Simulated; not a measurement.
# SrN2O6: checks on the settings of a gradient run, part 2 of 2

More tests of how the quadrupolar parameters of SrN2O6 respond to changes of cell, atoms or settings. The cell is a COD entry. Its positions were relaxed in an earlier run. Planned: a check of lower_state_search; a check of kind.

DFT, PBE, plane-wave PAW, default files, scalar-relativistic, as far as a step names no other. The steps go on from the part before.

## (3) Trying other settings (scf.eigensolver.kind = davidson)

The input, input.yaml:

```yaml
crystal:
  lattice:
    - [7.81, 0.0, 0.0]
    - [0.0, 7.81, 0.0]
    - [0.0, 0.0, 7.81]
  atoms:
    - { symbol: Sr, position: [0.0, 0.0, 0.0] }
    - { symbol: Sr, position: [0.5, 0.0, 0.5] }
    - { symbol: Sr, position: [0.5, 0.5, 0.0] }
    - { symbol: Sr, position: [0.0, 0.5, 0.5] }
    - { symbol: "N", position: [0.3438207936, 0.3438207936, 0.3438207936] }
    - { symbol: "N", position: [0.1561792064, 0.6561792064, 0.8438207936] }
    - { symbol: "N", position: [0.8438207936, 0.1561792064, 0.6561792064] }
    - { symbol: "N", position: [0.6561792064, 0.8438207936, 0.1561792064] }
    - { symbol: "N", position: [0.6561792064, 0.6561792064, 0.6561792064] }
    - { symbol: "N", position: [0.8438207936, 0.3438207936, 0.1561792064] }
    - { symbol: "N", position: [0.1561792064, 0.8438207936, 0.3438207936] }
    - { symbol: "N", position: [0.3438207936, 0.1561792064, 0.8438207936] }
    - { symbol: O, position: [0.2723422628, 0.2833380288, 0.4753413542] }
    - { symbol: O, position: [0.2276577372, 0.7166619712, 0.9753413542] }
    - { symbol: O, position: [0.7723422628, 0.2166619712, 0.5246586458] }
    - { symbol: O, position: [0.7276577372, 0.7833380288, 0.0246586458] }
    - { symbol: O, position: [0.4753413542, 0.2723422628, 0.2833380288] }
    - { symbol: O, position: [0.9753413542, 0.2276577372, 0.7166619712] }
    - { symbol: O, position: [0.5246586458, 0.7723422628, 0.2166619712] }
    - { symbol: O, position: [0.0246586458, 0.7276577372, 0.7833380288] }
    - { symbol: O, position: [0.2833380288, 0.4753413542, 0.2723422628] }
    - { symbol: O, position: [0.7166619712, 0.9753413542, 0.2276577372] }
    - { symbol: O, position: [0.2166619712, 0.5246586458, 0.7723422628] }
    - { symbol: O, position: [0.7833380288, 0.0246586458, 0.7276577372] }
    - { symbol: O, position: [0.7276577372, 0.7166619712, 0.5246586458] }
    - { symbol: O, position: [0.7723422628, 0.2833380288, 0.0246586458] }
    - { symbol: O, position: [0.2276577372, 0.7833380288, 0.4753413542] }
    - { symbol: O, position: [0.2723422628, 0.2166619712, 0.9753413542] }
    - { symbol: O, position: [0.5246586458, 0.7276577372, 0.7166619712] }
    - { symbol: O, position: [0.0246586458, 0.7723422628, 0.2833380288] }
    - { symbol: O, position: [0.4753413542, 0.2276577372, 0.7833380288] }
    - { symbol: O, position: [0.9753413542, 0.2723422628, 0.2166619712] }
    - { symbol: O, position: [0.7166619712, 0.5246586458, 0.7276577372] }
    - { symbol: O, position: [0.2833380288, 0.0246586458, 0.7723422628] }
    - { symbol: O, position: [0.7833380288, 0.4753413542, 0.2276577372] }
    - { symbol: O, position: [0.2166619712, 0.9753413542, 0.2723422628] }
kpoints:
  mp_grid: { grid: [3, 3, 3] }
scf:
  occupations: { method: fermi_dirac, width: 0.02 }
  eigensolver: { kind: davidson }
hamiltonian:
  xc: pbe
  pseudopotentials: { kind: paw }
output:
  forces: true
  stress: true
  populations: true
  efg:
    quadrupole_moments_barn: { Sr: 0.305, "N": 0.02044, O: -0.02558 }
    contact_densities: true
```

The run is started by

```sh
$ dft run input.yaml --threads 1 --pin off --max-ram 3072MiB --backend cpu --events-out ev --progress --plain --runs-dir out
```

The log of the run:

```text
Warning: RAYON_NUM_THREADS=1 ignored (pool sized by the plan → 1); use --threads N
Sr: output.efg is read without spin–orbit coupling, which moves field gradients at and beside such atoms by some per cent and up to a factor of two; PAW files take it under magnetization.noncollinear and magnetization.spin_orbit
Engine: dft, x86_64-unknown-linux-gnu
Pseudopotentials: kind: paw
Pseudopotential: Sr, paw, valence charge 10, recommended cutoff 420 eV (normal), Sr.paw
Pseudopotential: N, paw, valence charge 5, recommended cutoff 420 eV (normal), N.paw
Pseudopotential: O, paw, valence charge 6, recommended cutoff 420 eV (normal), O.paw
Functional definition: PBE
  parameter kappa = 0.804
  parameter beta = 0.06672455060314922
  exchange = pbe_x(kappa = kappa, mu = beta*pi^2/3)
  correlation = pbe_c(beta = beta)
Crystal: 36 atoms, lattice volume = 476.380 Å³
Basis set: ecut = 420 eV, 9315 PW (Γ), exchange–correlation on 108×108×108 points (8 copies of the dense FFT grid, shifted against one another)
Bands: 148, of which v1, the nominal top of the filled ones, is band 112 counted from 1 (111 counted from 0)
Symmetry: 24 space group operations
Space group: Pa-3 (ITA 205), of the structure as read, at distance tolerance 7.8e-5 Å
k-points: 4 of 27
Non-local potential: Sr, projectors of the file, l = 0: 3, l = 1: 2, l = 2: 2
Non-local potential: N, projectors of the file, l = 0: 2, l = 1: 2, l = 2: 1
Non-local potential: O, projectors of the file, l = 0: 2, l = 1: 2, l = 2: 1
PAW form: soft (Blöchl's): semilocal exchange-correlation on the pseudo side does not see the compensation charge
PAW one-centre angular grid: Sr, 110 points (default); XC on 64 Gauss nodes
PAW one-centre angular grid: N, 110 points (default); XC on 64 Gauss nodes
PAW one-centre angular grid: O, 110 points (default); XC on 64 Gauss nodes
Initial density: superposition of atomic densities (neutral atoms: chi_scale 0, normalization atom), corrected by the library's trained network
Initial wavefunctions: pseudopotential atomic-orbital guess
Functional: x = pbe(κ = 0.804, μ = 0.2195149727645171), c = pbe(β = 0.06672455060314922)
SCF iter   1: F=—  HF=-30847.994663 eV  |F-HF|=—  |Δ(HF+E_count)|=         —  Δρ=2.75e-3  dr2=1.28e-2  ethr=1.77e-3  ⟨swp⟩=12.5  Hψ=3324  notcnv=0  reapply=1
preconditioner: auto → Resta (q_TF=auto, 2.406 Å⁻¹)  ε∞=3.2  [insulator: Δε(μ)=3.801 eV  Ē_g=16.779 eV  σ=0.020 eV  W_gap=1.00  n_scr=92 (ndim 8)  ℏωp=25.0 eV  f_vac=0.137  D(μ)=0.00/eV (n_scr^D=0)  ε∞_Penn≈3.2]
SCF iter   2: F=—  HF=-30848.005744 eV  |F-HF|=—  |Δ(HF+E_count)|=   1.11e-2  Δρ=1.33e-3  dr2=2.90e-3  ethr=5.71e-6  ⟨swp⟩=7.0  Hψ=2025  notcnv=0
SCF iter   3: F=—  HF=-30848.009930 eV  |F-HF|=—  |Δ(HF+E_count)|=   4.19e-3  Δρ=2.76e-4  dr2=2.95e-4  ethr=1.29e-6  ⟨swp⟩=3.0  Hψ=1254  notcnv=0
SCF iter   4: F=—  HF=-30848.011042 eV  |F-HF|=—  |Δ(HF+E_count)|=   1.11e-3  Δρ=1.26e-4  dr2=6.93e-5  ethr=1.32e-7  ⟨swp⟩=3.5  Hψ=1485  notcnv=0
iter 5 solved again at ethr=2.58e-9 eV; its pass at ethr=3.09e-8 eV (dr2=5.79e-6 eV) is discarded
SCF iter   5: F=—  HF=-30848.011800 eV  |F-HF|=—  |Δ(HF+E_count)|=   7.58e-4  Δρ=3.53e-5  dr2=5.76e-6  ethr=2.58e-9  ⟨swp⟩=3.0  Hψ=2287  notcnv=0
SCF iter   6: F=—  HF=-30848.011803 eV  |F-HF|=—  |Δ(HF+E_count)|=   2.82e-6  Δρ=6.30e-6  dr2=1.53e-7  ethr=2.57e-9  ⟨swp⟩=3.0  Hψ=1204  notcnv=0
SCF iter   7: F=-30848.011803 eV  HF=-30848.011803 eV  |F-HF|=1.42e-8  |Δ(HF+E_count)|=   1.39e-7  Δρ=1.70e-6  dr2=1.17e-8  ethr=6.82e-11  ⟨swp⟩=3.0  Hψ=1409  notcnv=0
SCF 1 converged in 7 iterations: F = -30848.011803 eV  dr2 = 1.17e-8
  Residual-converged pass: ⟨swp⟩=3.0  Hψ=1246  notcnv=0  max |occ|·‖R‖ = 6.3e-6 eV (tolerance 6.7e-6 eV)  dr2=1.17e-8  dr2_onsite=4.11e-10  max |Δocc| = 0.0e0
SCF converged after 7 iterations
Free energy (F): -30848.011803 eV
Harris-Foulkes:  -30848.011803 eV  (|F-HF|=1.42e-8)
Internal energy: -30848.011803 eV  (E = F + TS)
E sigma→0 (E₀):  -30848.011803 eV
Fermi energy:    4.720855 eV
--- Per-component energies (eV) ---
  E_band       = -1593.692984
  E_kinetic    = 6222.107310
  E_local      = -16470.031545  (includes V_loc(G=0)·N_el)
  E_nonlocal   = 2328.129090
  E_hartree    = 5489.592077
  E_xc         = -2920.044555
  E_vxc        = -3484.705194  (∫ρ·V_xc dr)
  E_paw        = -15585.929078  (= ΣΔE_a)
  E_vpaw       = -1168.432774  (= ΣTr[D̂ρ^β])
  E_aug_tail   = 0.058416  (compensation charges beyond the density's cutoff)
  E_ewald      = -9911.893516
  E_smearing   = -0.000000  (= −TS)
  E_closure    = -0.000000  (closes the sum)
  Σ components = -30848.011803   (vs F -30848.011803, Δ=0.00e0)
--- Forces (eV/Å), atoms counted from 1 ---
  atom   1  Sr     0.00000000    -0.00000000    -0.00000000
  atom   2  Sr     0.00000000    -0.00000000    -0.00000000
  atom   3  Sr     0.00000000    -0.00000000     0.00000000
  atom   4  Sr     0.00000000    -0.00000000     0.00000000
  atom   5  N     -0.00053963    -0.00053963    -0.00053963
  atom   6  N      0.00053963     0.00053963    -0.00053963
  atom   7  N     -0.00053963     0.00053963     0.00053963
  atom   8  N      0.00053963    -0.00053963     0.00053963
  atom   9  N      0.00053963     0.00053963     0.00053963
  atom  10  N     -0.00053963    -0.00053963     0.00053963
  atom  11  N      0.00053963    -0.00053963    -0.00053963
  atom  12  N     -0.00053963     0.00053963    -0.00053963
  atom  13  O     -0.00173048    -0.00095513     0.00166257
  atom  14  O      0.00173048     0.00095513     0.00166257
  atom  15  O     -0.00173048     0.00095513    -0.00166257
  atom  16  O      0.00173048    -0.00095513    -0.00166257
  atom  17  O      0.00166257    -0.00173048    -0.00095513
  atom  18  O      0.00166257     0.00173048     0.00095513
  atom  19  O     -0.00166257    -0.00173048     0.00095513
  atom  20  O     -0.00166257     0.00173048    -0.00095513
  atom  21  O     -0.00095513     0.00166257    -0.00173048
  atom  22  O      0.00095513     0.00166257     0.00173048
  atom  23  O      0.00095513    -0.00166257    -0.00173048
  atom  24  O     -0.00095513    -0.00166257     0.00173048
  atom  25  O      0.00173048     0.00095513    -0.00166257
  atom  26  O     -0.00173048    -0.00095513    -0.00166257
  atom  27  O      0.00173048    -0.00095513     0.00166257
  atom  28  O     -0.00173048     0.00095513     0.00166257
  atom  29  O     -0.00166257     0.00173048     0.00095513
  atom  30  O     -0.00166257    -0.00173048    -0.00095513
  atom  31  O      0.00166257     0.00173048    -0.00095513
  atom  32  O      0.00166257    -0.00173048     0.00095513
  atom  33  O      0.00095513    -0.00166257     0.00173048
  atom  34  O     -0.00095513    -0.00166257    -0.00173048
  atom  35  O     -0.00095513     0.00166257     0.00173048
  atom  36  O      0.00095513     0.00166257    -0.00173048
  max |Σ_I F_I| component: 2.82e-18 eV/Å
--- Stress (GPa, compression-positive) ---
        1.449574      -0.000000       0.000000
       -0.000000       1.449574       0.000000
        0.000000       0.000000       1.449574
  P = ⅓ Tr σ = 1.4496 GPa (14.496 kbar)
--- PAW observables at the nuclei: V_zz in 10²¹ V/m², potentials from the cell's mean, atoms counted from 1 ---
  atom   1  Sr V_zz =    -2.504846   η = 0.0000   by run symmetry: allowed   C_q = -18.4729 MHz
            electrostatic potential = -5505.193710 V   contact ρ = 401060.579625 e/Å³
  atom   2  Sr V_zz =    -2.504846   η = 0.0000   by run symmetry: allowed   C_q = -18.4729 MHz
            electrostatic potential = -5505.193710 V   contact ρ = 401060.579625 e/Å³
  atom   3  Sr V_zz =    -2.504846   η = 0.0000   by run symmetry: allowed   C_q = -18.4729 MHz
            electrostatic potential = -5505.193710 V   contact ρ = 401060.579625 e/Å³
  atom   4  Sr V_zz =    -2.504846   η = 0.0000   by run symmetry: allowed   C_q = -18.4729 MHz
            electrostatic potential = -5505.193710 V   contact ρ = 401060.579625 e/Å³
  atom   5  N  V_zz =    -1.274323   η = 0.0000   by run symmetry: allowed   C_q = -0.6298 MHz
            electrostatic potential = -503.327265 V   contact ρ = 1412.941428 e/Å³
  atom   6  N  V_zz =    -1.274323   η = 0.0000   by run symmetry: allowed   C_q = -0.6298 MHz
            electrostatic potential = -503.327265 V   contact ρ = 1412.941428 e/Å³
  atom   7  N  V_zz =    -1.274323   η = 0.0000   by run symmetry: allowed   C_q = -0.6298 MHz
            electrostatic potential = -503.327265 V   contact ρ = 1412.941428 e/Å³
  atom   8  N  V_zz =    -1.274323   η = 0.0000   by run symmetry: allowed   C_q = -0.6298 MHz
            electrostatic potential = -503.327265 V   contact ρ = 1412.941428 e/Å³
  atom   9  N  V_zz =    -1.274323   η = 0.0000   by run symmetry: allowed   C_q = -0.6298 MHz
            electrostatic potential = -503.327265 V   contact ρ = 1412.941428 e/Å³
  atom  10  N  V_zz =    -1.274323   η = 0.0000   by run symmetry: allowed   C_q = -0.6298 MHz
            electrostatic potential = -503.327265 V   contact ρ = 1412.941428 e/Å³
  atom  11  N  V_zz =    -1.274323   η = 0.0000   by run symmetry: allowed   C_q = -0.6298 MHz
            electrostatic potential = -503.327265 V   contact ρ = 1412.941428 e/Å³
  atom  12  N  V_zz =    -1.274323   η = 0.0000   by run symmetry: allowed   C_q = -0.6298 MHz
            electrostatic potential = -503.327265 V   contact ρ = 1412.941428 e/Å³
  atom  13  O  V_zz =   +20.641022   η = 0.6822   by run symmetry: allowed   C_q = -12.7669 MHz
            electrostatic potential = -618.062752 V   contact ρ = 2159.889534 e/Å³
  atom  14  O  V_zz =   +20.641022   η = 0.6822   by run symmetry: allowed   C_q = -12.7669 MHz
            electrostatic potential = -618.062752 V   contact ρ = 2159.889534 e/Å³
  atom  15  O  V_zz =   +20.641022   η = 0.6822   by run symmetry: allowed   C_q = -12.7669 MHz
            electrostatic potential = -618.062752 V   contact ρ = 2159.889534 e/Å³
  atom  16  O  V_zz =   +20.641022   η = 0.6822   by run symmetry: allowed   C_q = -12.7669 MHz
            electrostatic potential = -618.062752 V   contact ρ = 2159.889534 e/Å³
  atom  17  O  V_zz =   +20.641022   η = 0.6822   by run symmetry: allowed   C_q = -12.7669 MHz
            electrostatic potential = -618.062752 V   contact ρ = 2159.889534 e/Å³
  atom  18  O  V_zz =   +20.641022   η = 0.6822   by run symmetry: allowed   C_q = -12.7669 MHz
            electrostatic potential = -618.062752 V   contact ρ = 2159.889534 e/Å³
  atom  19  O  V_zz =   +20.641022   η = 0.6822   by run symmetry: allowed   C_q = -12.7669 MHz
            electrostatic potential = -618.062752 V   contact ρ = 2159.889534 e/Å³
  atom  20  O  V_zz =   +20.641022   η = 0.6822   by run symmetry: allowed   C_q = -12.7669 MHz
            electrostatic potential = -618.062752 V   contact ρ = 2159.889534 e/Å³
  atom  21  O  V_zz =   +20.641022   η = 0.6822   by run symmetry: allowed   C_q = -12.7669 MHz
            electrostatic potential = -618.062752 V   contact ρ = 2159.889534 e/Å³
  atom  22  O  V_zz =   +20.641022   η = 0.6822   by run symmetry: allowed   C_q = -12.7669 MHz
            electrostatic potential = -618.062752 V   contact ρ = 2159.889534 e/Å³
  atom  23  O  V_zz =   +20.641022   η = 0.6822   by run symmetry: allowed   C_q = -12.7669 MHz
            electrostatic potential = -618.062752 V   contact ρ = 2159.889534 e/Å³
  atom  24  O  V_zz =   +20.641022   η = 0.6822   by run symmetry: allowed   C_q = -12.7669 MHz
            electrostatic potential = -618.062752 V   contact ρ = 2159.889534 e/Å³
  atom  25  O  V_zz =   +20.641022   η = 0.6822   by run symmetry: allowed   C_q = -12.7669 MHz
            electrostatic potential = -618.062752 V   contact ρ = 2159.889534 e/Å³
  atom  26  O  V_zz =   +20.641022   η = 0.6822   by run symmetry: allowed   C_q = -12.7669 MHz
            electrostatic potential = -618.062752 V   contact ρ = 2159.889534 e/Å³
  atom  27  O  V_zz =   +20.641022   η = 0.6822   by run symmetry: allowed   C_q = -12.7669 MHz
            electrostatic potential = -618.062752 V   contact ρ = 2159.889534 e/Å³
  atom  28  O  V_zz =   +20.641022   η = 0.6822   by run symmetry: allowed   C_q = -12.7669 MHz
            electrostatic potential = -618.062752 V   contact ρ = 2159.889534 e/Å³
  atom  29  O  V_zz =   +20.641022   η = 0.6822   by run symmetry: allowed   C_q = -12.7669 MHz
            electrostatic potential = -618.062752 V   contact ρ = 2159.889534 e/Å³
  atom  30  O  V_zz =   +20.641022   η = 0.6822   by run symmetry: allowed   C_q = -12.7669 MHz
            electrostatic potential = -618.062752 V   contact ρ = 2159.889534 e/Å³
  atom  31  O  V_zz =   +20.641022   η = 0.6822   by run symmetry: allowed   C_q = -12.7669 MHz
            electrostatic potential = -618.062752 V   contact ρ = 2159.889534 e/Å³
  atom  32  O  V_zz =   +20.641022   η = 0.6822   by run symmetry: allowed   C_q = -12.7669 MHz
            electrostatic potential = -618.062752 V   contact ρ = 2159.889534 e/Å³
  atom  33  O  V_zz =   +20.641022   η = 0.6822   by run symmetry: allowed   C_q = -12.7669 MHz
            electrostatic potential = -618.062752 V   contact ρ = 2159.889534 e/Å³
  atom  34  O  V_zz =   +20.641022   η = 0.6822   by run symmetry: allowed   C_q = -12.7669 MHz
            electrostatic potential = -618.062752 V   contact ρ = 2159.889534 e/Å³
  atom  35  O  V_zz =   +20.641022   η = 0.6822   by run symmetry: allowed   C_q = -12.7669 MHz
            electrostatic potential = -618.062752 V   contact ρ = 2159.889534 e/Å³
  atom  36  O  V_zz =   +20.641022   η = 0.6822   by run symmetry: allowed   C_q = -12.7669 MHz
            electrostatic potential = -618.062752 V   contact ρ = 2159.889534 e/Å³
--- Band table (eV) ---
[... 4 lines left out ...]
--- Löwdin populations: 36 sites ---
  site symbol       q [e]
     0     Sr      8.2983
     1     Sr      8.2983
     2     Sr      8.2983
     3     Sr      8.2983
     4      N      4.1933
     5      N      4.1933
     6      N      4.1933
     7      N      4.1933
     8      N      4.1933
     9      N      4.1933
    10      N      4.1933
    11      N      4.1933
    12      O      6.4531
    13      O      6.4531
    14      O      6.4531
    15      O      6.4531
    16      O      6.4531
    17      O      6.4531
    18      O      6.4531
    19      O      6.4531
    20      O      6.4531
    21      O      6.4531
    22      O      6.4531
    23      O      6.4531
    24      O      6.4531
    25      O      6.4531
    26      O      6.4531
    27      O      6.4531
    28      O      6.4531
    29      O      6.4531
    30      O      6.4531
    31      O      6.4531
    32      O      6.4531
    33      O      6.4531
    34      O      6.4531
    35      O      6.4531
  spilling = 0.010655 (of n_electrons = 224.000000)
```

Run time: 19 s. Hardware: 1 thread of Intel Xeon 6975P-C (Granite Rapids), shared host; peak memory 0.88 GiB.

State: gap on the mesh 3.82 eV, largest force 0.003 eV/Å, pressure 1.4 GPa.

Beside the values of step 1 (V_zz in 10²¹ V/m²):

```
site          atoms  V_zz, PBE relaxed  V_zz, kind davidson  η, PBE relaxed  η, kind davidson
  Sr     1, 2, 3, …              -2.51                -2.50            0.00              0.00
   N     5, 6, 7, …              -1.27                -1.27            0.00              0.00
   O  13, 14, 15, …               20.6                 20.6            0.68              0.68
```

The sizes of the gradients above 0.15 moved by less than 0.1 % at any site. The free energy stayed within 0.1 meV/atom.

## (4) Summary of results

The summary covers parts 1 to 2.

```
                                               quantity                                                                value
                                         state (step 1)  gap on the mesh 3.82 eV, largest force 0.003 eV/Å, pressure 1.4 GPa
                       V_zz by site, step 1 (10²¹ V/m²)                                            Sr -2.51, N -1.27, O 20.6
                            largest C_Q in size, step 1                                                 18.5 MHz, ⁸⁷Sr at Sr
 step 2 (scf.lower_state_search = light) against step 1                                          less than 0.1 % at any site
step 3 (scf.eigensolver.kind = davidson) against step 1                                          less than 0.1 % at any site
```

What this shows: Site O (1 N at 1.26 Å; also 2 Sr at 2.72–2.85 Å) carries the largest gradient. The program warns that gradients near heavy atoms lack spin–orbit coupling.

The gaps are Kohn-Sham values of a semilocal functional, not quasiparticle or optical gaps. Such gaps usually fall short of the measured ones.
